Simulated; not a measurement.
# NiI2 (R-3m): energies of magnetic orders

One table from this session's results is given with a row withheld; the runs are named, their logs left out.

The COD entry's cell or inner coordinates are ideal or old and differ from later refinements, so a difference from it is no clean test against experiment.

Computed with an electronic-structure code (DFT PBE+U (U_eff = 6.2 eV on Ni 3d), scalar-relativistic, plane waves, PAW, unless a step's input says otherwise).

The runs add the D3(BJ) dispersion term to the functional named.

## The starting structure

It takes space group R-3m (No. 166, trigonal). The conventional cell has a = 3.949 Å, b = 3.949 Å, c = 19.829 Å, α = 90.00°, β = 90.00°, γ = 120.00°. Ni (site symmetry -3m) is surrounded by 6 I at 2.76 Å. I (site symmetry 3m) is surrounded by 3 Ni at 2.76 Å.

As a file:

```
Ni I
1.0
     1.97469    1.14009    6.60975
    -1.97469    1.14009    6.60975
     0.00000   -2.28017    6.60975
Ni I
1 2
Direct
  0.00000 0.00000 0.00000
  0.25448 0.25448 0.25448
  0.74552 0.74552 0.74552
```

This cell comes from an earlier session at PBE+U (U_eff = 6.2 eV on Ni 3d): 29.761 Å³/atom at 0.02 GPa, on a 8×8×8 mesh.

Set-up of the first run:

Contents of input.yaml:

```yaml
crystal:
  lattice:
    - [1.9746887409, -1.1400870764, 13.2195051987]
    - [0.0, 2.2801741519, 13.2195051988]
    - [-1.9746887409, -1.1400870764, 13.2195051987]
  atoms:
    - { symbol: Ni, position: [0.0, 0.0, 0.0], spin: 2.0 }
    - { symbol: I, position: [0.127239152, 0.127239152, 0.127239152] }
    - { symbol: I, position: [0.372760848, 0.372760848, 0.372760848] }
    - { symbol: Ni, position: [0.5, 0.5, 0.5], spin: -2.0 }
    - { symbol: I, position: [0.627239152, 0.627239152, 0.627239152] }
    - { symbol: I, position: [0.872760848, 0.872760848, 0.872760848] }
basis:
  ecutwfc: 420
  ecutrho_ratio: 4
kpoints:
  mp_grid: { grid: [4, 4, 4] }
hamiltonian:
  xc: pbe
  hubbard: { sites: [{ species: Ni, l: d, u_eff: 6.2 }] }
  dispersion: d3bj
scf:
  occupations: { method: gaussian, width: 0.05 }
output:
  forces: true
  stress: true
  eigenvalues: true
  populations: true
  hubbard: { sites: [{ species: Ni, l: d }] }
magnetization:
  spin_polarized: true
```

Command:

```
$ dft run input.yaml --threads 4 --pin off --max-ram 10240MiB --backend cpu --events-out ev --progress --plain --runs-dir out
```

Steps of the session up to this table: Coarse mesh, to find the state of the open shells; Antiferromagnetic, propagation vector (0, 0, 3/2); Antiferromagnetic, propagation vector (0, -1/2, 1/2); Antiferromagnetic, propagation vector (-1/2, 0, 1).

One of the session's tables, all rows but one given; the rest of the session is left out.

It belongs to the step «The orders side by side». 

```
                                               order  above the lowest (meV/atom)  gap on the mesh (eV)
                                       ferromagnetic                          2.5                  1.26
   antiferromagnetic, propagation vector (0, 0, 3/2)                          0.0                  1.45
antiferromagnetic, propagation vector (0, -1/2, 1/2)                          4.1                  1.42
  antiferromagnetic, propagation vector (-1/2, 0, 1)                            ?                     ?
```

**Question.** Estimate the row for antiferromagnetic, propagation vector (-1/2, 0, 1).

**Answer.** above the lowest (meV/atom): 5.9; gap on the mesh (eV): 1.35. In the column «above the lowest (meV/atom)» it is the highest.

Caveats from the session: Only these orders were tried, at zero temperature; the one found in experiment may not be among them.

Wall time of the runs, where recorded: PBE+U+D3(BJ) single point (6 runs, 6 atoms), 15 to 29 s each; PBE+U+D3(BJ) fixed-volume relaxation (3 atoms), 26 s; PBE+U+D3(BJ) cell relaxation (6 atoms), 91 s. They ran on 4 threads of AMD EPYC 7B13 (Zen 3). This isn't a like-for-like benchmark. The hosts were shared with other jobs. The program was a development build.
